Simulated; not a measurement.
# TiSi (Amm2): further runs

Aim: see how the results for TiSi move with the level of theory and the settings. Levels: RPBE, revPBE. Tasks: band structure.

All numbers are computed with an electronic-structure code; they aren't measurements. Logs are shortened: lines on timing, memory, paths and dates and some standing lists are left out, and cuts for length are marked.

## Step 1: Starting point

Symmetry: Amm2, No. 38, orthorhombic system. Conventional cell: a = 3.799 Å, b = 3.613 Å, c = 4.279 Å, α = 90.00°, β = 90.00°, γ = 90.00°. Around Ti (site symmetry mm2) lie 8 Si at 2.62 to 2.90 Å and 4 Ti at 2.80 Å. Si (site symmetry mm2) has 8 Ti at 2.62 to 2.90 Å and 4 Si at 2.80 Å as nearest neighbours.

The cell comes from a database or a generator and needn't be the stable form of this composition.

## Step 2: Band structure, RPBE

Input file input.yaml:

```yaml
crystal:
  lattice:
    - [3.798949, 0.0, 0.0]
    - [0.0, 1.806697, 2.139481]
    - [0.0, -1.806697, 2.139481]
  atoms:
    - { symbol: Ti, position: [0.0, 0.044836, 0.044836] }
    - { symbol: Si, position: [0.5, 0.556664, 0.556664] }
hamiltonian:
  xc: rpbe
  pseudopotentials: { kind: paw }
kpoints:
  mp_grid: { grid: [7, 10, 10] }
  band_path:
    path:
      - [[0.0, 0.0, 0.0], [0.0, 0.428276372, -0.428276372], [0.0, 0.0, -0.5], [-0.5, 0.0, -0.5], [-0.5, 0.428276372, -0.428276372], [-0.5, 0.0, 0.0], [0.0, 0.0, 0.0], [0.0, -0.5, -0.5], [0.0, -0.428276372, -0.571723628], [-0.5, -0.428276372, -0.571723628], [-0.5, -0.5, -0.5], [0.0, -0.5, -0.5]]
      - [[-0.5, 0.0, 0.0], [-0.5, -0.5, -0.5]]
    npoints: 14
scf:
  occupations: { method: fermi_dirac, width: 0.05 }
  n_extra_bands: 6
output:
  forces: true
  stress: true
  eigenvalues: true
  fatbands: false
  write_density: true
  write_potential: true
  elf: true
  volumetric_format: npy
```

Potentials or basis: built-in PAW.

Started as:

```sh
$ dft run input.yaml --threads 2 --pin off --max-ram 5632MiB --backend cpu --events-out ev --progress --plain --runs-dir out
```

The log of the run:

```text
Warning: RAYON_NUM_THREADS=2 ignored (pool sized by the plan → 2); use --threads N
scf.n_extra_bands = 6 over 8 filled bands (N_el = 16.0): the run solves 14 bands
Engine: dft, aarch64-unknown-linux-gnu
Pseudopotentials: kind: paw
Pseudopotential: Ti, paw, valence charge 12, recommended cutoff 420 eV (normal), Ti.paw
Pseudopotential: Si, paw, valence charge 4, recommended cutoff 420 eV (normal), Si.paw
Functional definition: RPBE
  parameter kappa = 0.804
  parameter beta = 0.06672455060314922
  exchange = rpbe_x(kappa = kappa, mu = beta*pi^2/3)
  correlation = pbe_c(beta = beta)
Crystal: 2 atoms, lattice volume = 29.369 Å³
Basis set: ecut = 420 eV, 573 PW (Γ), exchange–correlation on 54×40×40 points (8 copies of the dense FFT grid, shifted against one another)
Bands: 14, of which v1, the nominal top of the filled ones, is band 8 counted from 1 (7 counted from 0)
Symmetry: 4 space group operations
Space group: Amm2 (ITA 38), of the structure as read, at distance tolerance 3.1e-5 Å
k-points: 124 of 700 (time reversal used)
Non-local potential: Ti, projectors of the file, l = 0: 3, l = 1: 2, l = 2: 3, l = 3: 1
Non-local potential: Si, projectors of the file, l = 0: 2, l = 1: 2, l = 2: 2
PAW form: soft (Blöchl's): semilocal exchange-correlation on the pseudo side does not see the compensation charge
PAW frozen core: Ti, regenerated for the run's functional, and the local potential with it (the file was generated under x = pbe(κ = 0.804, μ = 0.2195149727645171), c = pbe(β = 0.06672455060314922))
PAW frozen core: Si, regenerated for the run's functional, and the local potential with it (the file was generated under x = pbe(κ = 0.804, μ = 0.2195149727645171), c = pbe(β = 0.06672455060314922))
PAW one-centre angular grid: Ti, 590 points (default); XC on 64 Gauss nodes
PAW one-centre angular grid: Si, 110 points (default); XC on 64 Gauss nodes
Initial density: superposition of atomic densities (neutral atoms: chi_scale 0, normalization atom), corrected by the library's trained network
Initial wavefunctions: pseudopotential atomic-orbital guess
Functional: x = rpbe, c = pbe(β = 0.06672455060314922)
SCF iter   1: F=—  HF=-3143.937209 eV  |F-HF|=—  |Δ(HF+E_count)|=         —  Δρ=4.48e-3  dr2=4.22e-3  ethr=1.77e-3  ⟨swp⟩=5.0  Hψ=9170  notcnv=0
preconditioner: auto → none  [metal: Δε(μ)=0.009 eV  Ē_g=7.569 eV  σ=0.050 eV  W_gap=0.05  n_scr=6 (ndim 8)  ℏωp=19.4 eV  f_vac=0.000  D(μ)=0.98/eV (n_scr^D=6)  sad-step TF]
SCF iter   2: F=—  HF=-3143.936644 eV  |F-HF|=—  |Δ(HF+E_count)|=   5.65e-4  Δρ=2.72e-3  dr2=2.05e-3  ethr=2.63e-5  ⟨swp⟩=1.0  Hψ=2733  notcnv=0  defer=4
SCF iter   3: F=—  HF=-3143.936453 eV  |F-HF|=—  |Δ(HF+E_count)|=   1.91e-4  Δρ=3.23e-4  dr2=3.88e-5  ethr=1.28e-5  ⟨swp⟩=2.7  Hψ=2370  notcnv=0  defer=4
SCF iter   4: F=—  HF=-3143.936378 eV  |F-HF|=—  |Δ(HF+E_count)|=   7.42e-5  Δρ=7.60e-5  dr2=1.32e-6  ethr=2.43e-7  ⟨swp⟩=2.0  Hψ=2113  notcnv=0  defer=4
SCF iter   5: F=—  HF=-3143.936378 eV  |F-HF|=—  |Δ(HF+E_count)|=  3.45e-10  Δρ=2.52e-5  dr2=1.60e-7  ethr=8.28e-9  ⟨swp⟩=2.6  Hψ=2582  notcnv=0  defer=4
SCF iter   6: F=-3143.936378 eV  HF=-3143.936378 eV  |F-HF|=3.81e-9  |Δ(HF+E_count)|=   2.13e-8  Δρ=5.22e-6  dr2=6.96e-9  ethr=6.25e-10  ⟨swp⟩=9.2  Hψ=9974  notcnv=0
SCF 1 converged in 6 iterations: F = -3143.936378 eV  dr2 = 6.96e-9
NSCF: frozen V_eff on 170 k-points
SCF converged after 6 iterations
Free energy (F): -3143.936378 eV
Harris-Foulkes:  -3143.936378 eV  (|F-HF|=3.81e-9)
Internal energy: -3143.927889 eV  (E = F + TS)
E sigma→0 (E₀):  -3143.932134 eV
Entropy (-TS):   -0.008489 eV (-4.245 meV/atom)
Fermi energy:    13.360581 eV
--- Per-component energies (eV) ---
  E_band       = -128.680989
  E_kinetic    = 316.528103
  E_local      = -958.088744  (includes V_loc(G=0)·N_el)
  E_nonlocal   = 32.167171
  E_hartree    = 412.640824
  E_xc         = -154.906997
  E_vxc        = -171.313016  (∫ρ·V_xc dr)
  E_paw        = -1567.835432  (= ΣΔE_a)
  E_vpaw       = -173.259003  (= ΣTr[D̂ρ^β])
  E_aug_tail   = 0.000148  (compensation charges beyond the density's cutoff)
  E_ewald      = -1224.356707
  E_core_change = -0.076253  (= ΣΔE_core)
  E_smearing   = -0.008489  (= −TS)
  E_closure    = 0.000000  (closes the sum)
  Σ components = -3143.936378   (vs F -3143.936378, Δ=0.00e0)
--- Forces (eV/Å), atoms counted from 1 ---
  atom   1  Ti    -0.00000000     0.00000000     0.04887971
  atom   2  Si     0.00000000    -0.00000000    -0.04887978
  max |Σ_I F_I| component: 6.87e-8 eV/Å
--- Stress (GPa, compression-positive) ---
        3.583284      -0.000000      -0.000000
       -0.000000       3.193916       0.000000
       -0.000000       0.000000       1.462107
  P = ⅓ Tr σ = 2.7464 GPa (27.464 kbar)
--- Band table (eV; the first three rows and the last of 124) ---
  k-point 0: bands = ["-43.4208", "-19.7677", "-19.3672", "-19.2575", "1.7096", "11.0313", "11.7563", "12.3162", "15.0311", "15.7726", "16.2429", "18.5431", "19.4027", "19.8176"]
  k-point 1: bands = ["-43.4145", "-19.7612", "-19.3963", "-19.2776", "1.9100", "11.1827", "11.6168", "12.2960", "15.2202", "15.8086", "16.0234", "17.4702", "19.2962", "19.8424"]
  k-point 2: bands = ["-43.3980", "-19.7442", "-19.5103", "-19.2906", "2.5007", "11.2908", "11.4176", "12.0057", "15.5312", "15.6389", "16.0018", "16.1104", "19.5871", "19.9228"]
  k-point 123: bands = ["-43.2926", "-19.7944", "-19.7157", "-19.6668", "8.5556", "9.2535", "10.1766", "10.6323", "15.0403", "15.5044", "16.7156", "17.4784", "17.6580", "17.8427"]
```

bands.tsv:

```text
# k_distance	band_0	band_1	band_2	band_3	band_4	band_5	band_6	band_7	band_8	band_9	band_10	band_11	band_12	band_13
# fermi_ev = 13.360581
# lock_threshold_ev = 1e-6
[... 185 lines left out ...]
11.224726	-56.676993	-33.059338	-33.054951	-33.011619	-7.142494	-3.772236	-2.729259	-0.113684	0.917477	1.940175	2.008986	2.335589	5.301402	6.037148
11.329611	-56.666941	-33.099759	-33.043888	-33.038822	-6.501452	-3.717356	-2.947976	-1.065148	1.315969	2.076754	2.208148	2.872616	5.231022	5.330710
11.434496	-56.659372	-33.129877	-33.059218	-33.035589	-5.828393	-3.719181	-3.106054	-1.971304	1.778982	2.194961	2.444596	3.406443	4.740307	5.179679
11.539381	-56.654671	-33.148451	-33.071848	-33.030450	-5.184881	-3.737149	-3.201599	-2.758846	2.105384	2.348870	2.675074	3.883766	4.300523	5.148416
11.644266	-56.653077	-33.154719	-33.076119	-33.028711	-4.841550	-3.745905	-3.233548	-3.150848	2.175580	2.473387	2.786887	4.118663	4.119477	5.137931
```

It took 5.5 s on 2 threads of Arm Neoverse V1, shared host; peak memory 0.36 GiB.

What came out:

```
Free energy            : -3143.9364 eV
Pressure               : 2.7 GPa
Largest force          : 0.049 eV/Å
Band gap on the k mesh : none (metal or under the smearing width)
```

Forces on the atoms (eV/Å):
```
Ti   0.000  0.000  0.049
Si   0.000  0.000 -0.049
```

Levels at the corners of the path, in eV from the Fermi level:
```csv
point,band 6,band 7,band 8,band 9,band 10,band 11
Γ,-2.33,-1.60,-1.04,1.67,2.41,2.88
X,-3.66,-2.85,-0.74,-0.62,-0.01,3.51
S,-6.26,-2.78,-0.83,1.78,2.35,4.24
R,-4.74,-2.60,-1.68,1.46,1.84,1.94
A,-4.62,-3.59,-1.90,1.86,2.13,2.63
Z,-6.43,-0.74,0.60,0.66,1.79,2.98
Γ,-2.33,-1.60,-1.04,1.67,2.41,2.88
Y,-3.81,-1.36,-1.23,-0.79,-0.22,3.01
X1,-3.66,-2.85,-0.74,-0.62,-0.01,3.51
A1,-4.62,-3.59,-1.90,1.86,2.13,2.63
T,-3.75,-3.23,-3.15,2.18,2.47,2.79
Y,-3.81,-1.36,-1.23,-0.79,-0.22,3.01
Z,-6.43,-0.74,0.60,0.66,1.79,2.98
T,-3.75,-3.23,-3.15,2.18,2.47,2.79
```

Caveat: the PAW data sets come from PBE, with cores solved anew for the run's functional, which leaves a small shift of forces and pressure.

## Step 3: Band structure, revPBE

Changes to input.yaml since step 2:

```diff
@@ -9,3 +9,3 @@
 hamiltonian:
-  xc: rpbe
+  xc: revpbe
   pseudopotentials: { kind: paw }
@@ -25,6 +25,2 @@
   eigenvalues: true
-  fatbands: false
-  write_density: true
-  write_potential: true
-  elf: true
-  volumetric_format: npy
+  fatbands: true
```

Potentials or basis: built-in PAW.

Started as:

```sh
$ dft run input.yaml --threads 2 --pin off --max-ram 5632MiB --backend cpu --events-out ev --progress --plain --runs-dir out
```

Run time: 6.3 s. Hardware: 2 threads of Arm Neoverse V1, shared host; peak memory 0.35 GiB.

Results (log left out):

```
Free energy            : -3141.8386 eV
Pressure               : 2.0 GPa
Largest force          : 0.048 eV/Å
Band gap on the k mesh : none (metal or under the smearing width)
```

Forces in eV/Å, atoms in the order of the input:
```
Ti   0.000  0.000  0.048
Si   0.000  0.000 -0.048
```

Stress tensor (GPa, compression positive):
```
2.78 0.00 0.00
0.00 2.40 0.00
0.00 0.00 0.76
```

Levels at the corners of the path, in eV from the Fermi level:
```
point  band 4  band 5  band 6  band 7  band 8  band 9  band 10  band 11  band 12  band 13
    Γ  -32.60  -11.65   -2.33   -1.60   -1.04    1.67     2.41     2.88     5.18     6.04
    X  -32.99   -5.86   -3.65   -2.84   -0.74   -0.62    -0.01     3.50     3.76     3.96
    S  -32.62   -7.57   -6.25   -2.78   -0.83    1.78     2.35     4.24     4.85     5.32
    R  -32.62   -7.83   -4.73   -2.59   -1.68    1.46     1.84     1.94     3.38     5.81
    A  -33.01   -4.78   -4.61   -3.59   -1.90    1.87     2.12     2.64     4.16     4.37
    Z  -32.60  -10.29   -6.42   -0.74    0.60    0.66     1.78     2.97     7.01     8.01
    Γ  -32.60  -11.65   -2.33   -1.60   -1.04    1.67     2.41     2.88     5.18     6.04
    Y  -32.98   -5.79   -3.80   -1.35   -1.23   -0.80    -0.22     3.00     3.17     4.11
   X1  -32.99   -5.86   -3.65   -2.84   -0.74   -0.62    -0.01     3.50     3.76     3.96
   A1  -33.01   -4.78   -4.61   -3.59   -1.90    1.87     2.12     2.64     4.16     4.37
    T  -33.01   -4.84   -3.74   -3.23   -3.16    2.17     2.48     2.80     4.12     4.12
    Y  -32.98   -5.79   -3.80   -1.35   -1.23   -0.80    -0.22     3.00     3.17     4.11
    Z  -32.60  -10.29   -6.42   -0.74    0.60    0.66     1.78     2.97     7.01     8.01
    T  -33.01   -4.84   -3.74   -3.23   -3.16    2.17     2.48     2.80     4.12     4.12
```

Caveat: the PAW data sets come from PBE, with cores solved anew for the run's functional, which leaves a small shift of forces and pressure.
